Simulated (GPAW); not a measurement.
Runs of GPAW 26.7.0 on AlAs. Symmetry: F-43m, No. 216, cubic system. The conventional cell has a = 5.661 Å, b = 5.661 Å, c = 5.661 Å, α = 90.00°, β = 90.00°, γ = 90.00°. As (site symmetry -43m) has 4 Al at 2.45 Å as nearest neighbours. Al (site symmetry -43m) has 4 As at 2.45 Å as nearest neighbours. 

```tsv
task	level	potentials or basis	spin	cell	k mesh	band path	band points	spin axis theta (degrees)	spin axis phi (degrees)	optimizer	gap on the mesh (eV)	pressure (GPa)
band structure	PBEsol	PAW data sets generated in the run's folder for this functional, pw	SOC, no magnetisation	as given	6 × 6 × 6	GXWKGLUWLK,UX	80	54.7	45	-	(a)	0.9
band structure	r2SCAN	GPAW PAW data sets (gpaw-data 1.2.1), pw	off	as given	8 × 8 × 8	GXWKGLUWLK,UX	100	-	-	-	1.80	0.9
band structure	r2SCAN	GPAW PAW data sets (gpaw-data 1.2.1), pw	SOC, no magnetisation	as given	6 × 6 × 6	GXWKGLUWLK,UX	60	90	0	-	1.70	1.0
relaxation of cell and atoms	LDA	the program's PAW data sets (release 1.2.1) made for this functional, pw	off	relaxed to -2 GPa	8 × 8 × 8	-	-	-	-	FIRE	1.37	-2.1
relaxation of cell and atoms	revPBE	the program's PAW data sets (release 1.2.1) made for this functional, pw	off	relaxed	8 × 8 × 8	-	-	-	-	BFGS	(b)	0.2
```

Alike in all rows: cutoff (eV) 600; smearing fermi-dirac 0.05 eV.

Problem. Estimate the missing entries.

Solution. (a) 1.21; (b) 1.58.

Caveats: spin-orbit coupling was added after a scalar SCF, so levels and gaps hold it while energy, forces, pressure and moments don't (some runs); this program's spin-orbit splittings come out too wide for heavy elements (some runs); the PAW data sets were made with another functional, which shifts forces and pressure a little (some runs); the real-space grid changes only in steps as the cell moves (some runs).

A k mesh can miss the band edges, and rows without SOC leave out spin-orbit coupling on As.

Runs at the PBE level aren't shown here.

Wall times with 2 atoms in the input: PBEsol band structure, 22 s; revPBE cell relaxation, 23 s; LDA cell relaxation, 43 s; r2SCAN band structure (2 runs), 51 to 87 s each. They ran on one thread of Arm Neoverse V2. Each time covers all that its run computed. The hosts were shared, so the times are rough.
